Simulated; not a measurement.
A field-response calculation (clamped ions) of SrZrO₃ (I4/mcm) from a database structure with a plane-wave code, at the level r2SCAN. Cell and atoms come from a relaxation with r2SCAN.

Input file:
```yaml
crystal:
  lattice:
    - [-2.8861362312, 2.8861362312, 4.1781662196]
    - [2.8861362312, -2.8861362312, 4.1781662196]
    - [2.8861362312, 2.8861362312, -4.1781662196]
  atoms:
    - { symbol: Sr, position: [0.75, 0.25, 0.5] }
    - { symbol: Sr, position: [0.25, 0.75, 0.5] }
    - { symbol: Zr, position: [0.0, 0.0, 0.0] }
    - { symbol: Zr, position: [0.5, 0.5, 0.0] }
    - { symbol: O, position: [0.1922327921, 0.6922327921, 0.8844655843] }
    - { symbol: O, position: [0.6922327921, 0.8077672079, 0.5] }
    - { symbol: O, position: [0.3077672079, 0.1922327921, 0.5] }
    - { symbol: O, position: [0.8077672079, 0.3077672079, 0.1155344157] }
    - { symbol: O, position: [0.25, 0.25, 0.0] }
    - { symbol: O, position: [0.75, 0.75, 0.0] }
kpoints:
  mp_grid: { grid: [6, 6, 6] }
hamiltonian:
  xc: r2scan
scf:
  occupations: { method: fixed }
dielectric: {}
```

Run as `dft run input.yaml --threads 4 --pin off --max-ram 6451MiB --backend cpu --events-out ev --progress --plain --runs-dir out`. It took 110 s on 4 threads of Intel(R) Xeon(R) 6975P-C (Granite Rapids), with other jobs on the host, load about 0.2 per core; peak host memory 3.6 GiB.

**Question.** What will the output look like, and what does it show?

**Answer.** The log, with set-up remarks and timings taken out:
```
Functional definition: r2SCAN
Crystal: 10 atoms, lattice volume = 139.213 Å³
Basis set: ecut = 500 eV, 3559 PW (Γ)
Bands: 50, of which v1, the nominal top of the filled ones, is band 40 counted from 1 (39 counted from 0)
Symmetry: 16 space group operations
k-points: 68 of 216 (irreducible under 2 space group operations, time reversal used)
preconditioner: auto → Resta (q_TF=auto, 2.488 Å⁻¹)  ε∞=3.4  [insulator: Δε(μ)=4.503 eV  ℏωp=26.7 eV]
Free energy (F): -18932.034319 eV
Fermi energy:    8.671763 eV
--- Band table (eV; the first three rows and the last of 68) ---
  k-point 0: bands = […, 8.1785, 8.4845, 8.5702, 8.5702, 8.5987, 8.5987, 12.9018, 12.9018, 13.2349, 14.4686, …]
  k-point 1: bands = […, 7.9568, 8.3964, 8.4122, 8.4130, 8.4595, 8.6447, 12.9589, 13.3780, 13.7005, 14.8565, …]
  k-point 2: bands = […, 7.5413, 7.8923, 8.1611, 8.3371, 8.3830, 8.6700, 13.0835, 14.3133, 14.5091, 15.0006, …]
  k-point 67: bands = […, 7.6499, 7.6499, 7.9674, 8.5377, 8.5377, 8.5389, 13.4897, 14.5790, 14.5790, 15.2005, …]
--- Dielectric response (ions clamped): 2 representative field directions + reference, on 68 of 216 k-points ---
  ε∞ (high-frequency dielectric tensor):
        4.208920     0.000000     0.000000
        0.000000     4.208920     0.000000
        0.000000     0.000000     4.320633
  Born effective charges Z* (e; rows j = field, columns β = displacement):
    site 0:
         2.38673    0.00000    0.00000
         0.00000    2.38673    0.00000
         0.00000    0.00000    2.68591
    site 1:
         2.38673    0.00000    0.00000
         0.00000    2.38673    0.00000
         0.00000    0.00000    2.68591
    site 2:
         5.83274    0.42868    0.00000
        -0.42868    5.83274    0.00000
         0.00000    0.00000    5.90457
    site 3:
         5.83274   -0.42868    0.00000
         0.42868    5.83274    0.00000
         0.00000    0.00000    5.90457
    site 4:
        -3.20721    1.34425    0.00000
         1.34425   -3.20721    0.00000
         0.00000    0.00000   -1.94365
    site 5:
        -3.20721   -1.34425    0.00000
        -1.34425   -3.20721    0.00000
         0.00000    0.00000   -1.94365
    site 6:
        -3.20721   -1.34425    0.00000
        -1.34425   -3.20721    0.00000
         0.00000    0.00000   -1.94365
    site 7:
        -3.20721    1.34425    0.00000
         1.34425   -3.20721    0.00000
         0.00000    0.00000   -1.94365
    site 8:
        -1.80506    0.00000    0.00000
         0.00000   -1.80506    0.00000
         0.00000    0.00000   -4.70318
    site 9:
        -1.80506    0.00000    0.00000
         0.00000   -1.80506    0.00000
         0.00000    0.00000   -4.70318
```
Iteration counts and the last digits belong to this one run.

The rows of the band table are 0: (0, 0, 0) = Γ, 1: (0, 0, 1/6), 2: (0, 0, 1/3), 67: (-1/2, -1/2, -1/2) = M.

The electronic dielectric tensor ε∞ is 4.21 along x and y, 4.32 along z. Born charges, averaged over directions: Sr +2.49, Zr +5.86, O -2.79 e.

(Simulation; spin polarisation is off.)

Spin-orbit coupling is left out.
